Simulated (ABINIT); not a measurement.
# NbB2 (P6/mmm) in ABINIT: notebook, part 2 of 2

ABINIT 10.8.3 (patched build). Earlier steps stand in the parts before.

### 4 Band structure, SOGGA

Input file run.abi:

```
# Datasets: ground state, then fixed potential
ndtset 2

# Pseudopotentials
pp_dirpath "./"
pseudos "Nb.GGA_PBE-JTH.xml, B.GGA_PBE-JTH.xml"

# Structure
acell 3*1.0 Angstrom
rprim
     3.0860000000     0.0000000000     0.0000000000
    -1.5430000000     2.6725543961     0.0000000000
     0.0000000000     0.0000000000     3.3060000000
ntypat 2
znucl 41 5
natom 3
typat 1 2 2
xred
     0.0000000000     0.0000000000     0.0000000000
     0.6666666667     0.3333333333     0.5000000000
     0.3333333333     0.6666666667     0.5000000000

# Plane-wave basis
ecut 408.170794 eV
pawecutdg 30.0

# Exchange and correlation
ixc -150130

# Bands and occupations
occopt 3
tsmear 0.05 eV

# SCF cycle
nstep 100

# Output
iomode 3
prtwf 0
prteig 0
prtebands 0
enunit 1
prtden1 1

# Dataset 1
kptopt1 1
ngkpt1 10 10 8
nshiftk1 1
shiftk1 0.0 0.0 0.0
nband1 14
tolvrs1 1.0e-9

# Dataset 2: bands along G-M-K-G-A-L-H-A
iscf2 -2
getden2 1
nband2 18
nbdbuf2 2
tolwfr2 1.0e-12
kptopt2 -7
ndivsm2 6
prteig2 1
kptbounds2
     0.0000000000     0.0000000000     0.0000000000
     0.5000000000     0.0000000000     0.0000000000
     0.3333333333     0.3333333333     0.0000000000
     0.0000000000     0.0000000000     0.0000000000
     0.0000000000     0.0000000000     0.5000000000
     0.5000000000     0.0000000000     0.5000000000
     0.3333333333     0.3333333333     0.5000000000
     0.0000000000     0.0000000000     0.5000000000
```

Potentials or basis: JTH PAW PBE v2.0.

On the command line:

```bash
> abinit run.abi > log 2>&1
```

run.abo:

```text
.Version 10.8.3 of ABINIT
 DATASET    1 : space group P6/m m m (#191); Bravais hP (primitive hexag.)
================================================================================
 Values of the parameters that define the memory need for DATASET  1.
     intxc =       0    ionmov =       0      iscf =      17    lmnmax =      18
     lnmax =       6     mgfft =      24  mpssoang =       3    mqgrid =    3001
     natom =       3  nloc_mem =       2    nspden =       1   nspinor =       1
    nsppol =       1      nsym =      24    n1xccc =       1    ntypat =       2
    occopt =       3   xclevel =       2
       mpw =         521          nfft =       13824          nkpt =          70
 PAW method is used; the additional fine FFT grid is defined by:
   mgfftf=        32    nfftf =     28800
================================================================================
================================================================================

 DATASET    2 : space group P6/m m m (#191); Bravais hP (primitive hexag.)
================================================================================
 Values of the parameters that define the memory need for DATASET  2.
     intxc =       0    ionmov =       0      iscf =      -2    lmnmax =      18
     lnmax =       6     mgfft =      24  mpssoang =       3    mqgrid =    3001
     natom =       3  nloc_mem =       2    nspden =       1   nspinor =       1
    nsppol =       1      nsym =      24    n1xccc =       1    ntypat =       2
    occopt =       3   xclevel =       2
[... 1076 lines left out ...]
  12.63975   14.30297   15.27839   15.61753   15.81517   20.75239   23.19541   24.45366
  26.30113   27.52195
 kpt#  63, nband= 18, wtk=  1.00000, kpt=  0.0556  0.0556  0.5000 (reduced coord)
 -40.64808  -17.28379  -16.47044  -16.41617    2.95615    6.48347   11.37919   11.54598
  13.16370   13.98963   14.59355   14.74499   15.67462   19.99706   22.84245   24.87993
  26.20477   26.87066
 kpt#  64, nband= 18, wtk=  1.00000, kpt=  0.0278  0.0278  0.5000 (reduced coord)
 -40.65431  -17.29606  -16.41828  -16.40439    2.93597    6.27575   12.22400   12.26863
  13.57321   13.79845   13.85255   13.88853   15.58935   19.42556   22.58905   25.23362
  26.18227   26.39409
 kpt#  65, nband= 18, wtk=  1.00000, kpt=  0.0000  0.0000  0.5000 (reduced coord)
 -40.65649  -17.30031  -16.40066  -16.40066    2.92936    6.20500   12.98285   12.98285
  13.12954   13.12954   13.73407   13.73407   15.56063   19.20697   22.49816   25.40853
  26.18012   26.18012

== END DATASET(S) ==============================================================
================================================================================

 -outvars: echo values of variables after computation  --------
            acell      1.8897261259E+00  1.8897261259E+00  1.8897261259E+00 Bohr
           etotal1    -6.3267681345E+01
            fcart1     9.6192920189E-31  5.5537008365E-31 -0.0000000000E+00
                       9.6192920189E-31  5.5537008365E-31 -0.0000000000E+00
                      -1.9238584038E-30 -1.1107401673E-30 -0.0000000000E+00
            rprim      3.0860000000E+00  0.0000000000E+00  0.0000000000E+00
                      -1.5430000000E+00  2.6725543961E+00  0.0000000000E+00
                       0.0000000000E+00  0.0000000000E+00  3.3060000000E+00
           strten1     2.7144985628E-05  2.7144985413E-05  1.6074119107E-04
                       0.0000000000E+00  0.0000000000E+00  0.0000000000E+00
           xangst      0.0000000000E+00  0.0000000000E+00  0.0000000000E+00
                       1.5430000000E+00  8.9085146537E-01  1.6530000000E+00
                       3.1119500753E-17  1.7817029307E+00  1.6530000000E+00
             xred      0.0000000000E+00  0.0000000000E+00  0.0000000000E+00
                       6.6666666667E-01  3.3333333333E-01  5.0000000000E-01
                       3.3333333333E-01  6.6666666667E-01  5.0000000000E-01
 Calculation completed.
```

What came out:

```
Free energy            : -1721.6013 eV
Band gap on the k mesh : none (metal or under the smearing width)
```

Levels at the corners of the path, in eV from the Fermi level:
```tsv
point	band 5	band 6	band 7	band 8	band 9	band 10	band 11	band 12	band 13	band 14
Γ	-14.36	-4.39	-4.31	-4.31	-3.16	1.33	1.33	3.26	3.26	4.33
M	-10.60	-9.79	-5.27	-4.54	-4.23	0.37	1.77	2.71	3.32	5.97
K	-9.13	-9.13	-8.60	-3.82	-3.82	0.06	0.06	1.15	7.50	7.50
Γ	-14.36	-4.39	-4.31	-4.31	-3.16	1.33	1.33	3.26	3.26	4.33
A	-11.96	-8.69	-1.91	-1.91	-1.76	-1.76	-1.16	-1.16	0.67	4.31
L	-11.39	-8.18	-6.28	-5.89	-3.41	2.22	3.09	3.60	5.22	5.27
H	-10.20	-10.20	-6.21	-4.35	-4.35	2.31	4.80	4.80	5.23	5.23
A	-11.96	-8.69	-1.91	-1.91	-1.76	-1.76	-1.16	-1.16	0.67	4.31
```

Caveat: the atomic spheres overlap.

### 5 Band structure, BLYP, spin-orbit coupling, no magnetisation

Edit run.abi of step 4 so:

```diff
@@ -1,5 +1,3 @@
-# Datasets: ground state, then fixed potential
 ndtset 2
 
-# Pseudopotentials
 pp_dirpath "./"
@@ -7,3 +5,2 @@
 
-# Structure
 acell 3*1.0 Angstrom
@@ -22,17 +19,16 @@
 
-# Plane-wave basis
-ecut 408.170794 eV
+ecut 15.0
 pawecutdg 30.0
 
-# Exchange and correlation
-ixc -150130
+ixc -106131
 
-# Bands and occupations
 occopt 3
-tsmear 0.05 eV
+tsmear 0.00183747
 
-# SCF cycle
+nspinor 2
+nspden 1
+pawspnorb 1
+
 nstep 100
 
-# Output
 iomode 3
@@ -41,7 +37,5 @@
 prtebands 0
-enunit 1
 prtden1 1
 
-# Dataset 1
-kptopt1 1
+kptopt1 4
 ngkpt1 10 10 8
@@ -49,9 +43,8 @@
 shiftk1 0.0 0.0 0.0
-nband1 14
+nband1 28
 tolvrs1 1.0e-9
 
-# Dataset 2: bands along G-M-K-G-A-L-H-A
 iscf2 -2
 getden2 1
-nband2 18
+nband2 36
 nbdbuf2 2
@@ -59,3 +52,3 @@
 kptopt2 -7
-ndivsm2 6
+ndivsm2 5
 prteig2 1
```

On the command line:

```bash
> abinit run.abi > log 2>&1
```

Results (log left out):

```
Free energy            : -1720.2829 eV
Band gap on the k mesh : none (metal or under the smearing width)
```

Levels at the corners of the path, in eV from the Fermi level:
```
point  band 14  band 15  band 16  band 17  band 18  band 19  band 20  band 21  band 22  band 23
    Γ    -4.30    -4.14    -4.14    -3.12    -3.12     1.23     1.23     1.31     1.31     3.00
    M    -5.20    -4.34    -4.34    -4.25    -4.25     0.36     0.36     1.77     1.77     2.55
    K    -8.37    -3.78    -3.78    -3.75    -3.75     0.03     0.03     0.13     0.13     1.12
    Γ    -4.30    -4.14    -4.14    -3.12    -3.12     1.23     1.23     1.31     1.31     3.00
    A    -2.03    -2.03    -2.03    -1.71    -1.71    -1.66    -1.66    -1.20    -1.20    -1.07
    L    -6.25    -5.72    -5.72    -3.25    -3.25     2.13     2.13     2.91     2.91     3.81
    H    -6.10    -4.25    -4.25    -4.16    -4.16     2.19     2.19     4.56     4.56     4.62
    A    -2.03    -2.03    -2.03    -1.71    -1.71    -1.66    -1.66    -1.20    -1.20    -1.07
```

Caveat: the atomic spheres overlap.

### 6 The runs side by side

| task | level | potentials or basis | spin | gap on the mesh (eV) |
| --- | --- | --- | --- | --- |
| equation of state | LDA | JTH PAW LDA v2.0 | off | - |
| band structure | LDA-PZ | JTH PAW LDA v2.0 | off | none |
| band structure | SOGGA | JTH PAW PBE v2.0 | off | none |
| band structure | BLYP | JTH PAW PBE v2.0 | SOC, no magnetisation | none |

Alike in all rows: cell as given; k mesh 10 × 10 × 8; cutoff (eV) 408; smearing fermi-dirac 0.05 eV.

Caveats: the atomic spheres overlap; pressures at fixed basis lie under the slope of the energies (some runs).

Absolute energies hang on the potentials; compare differences alone.
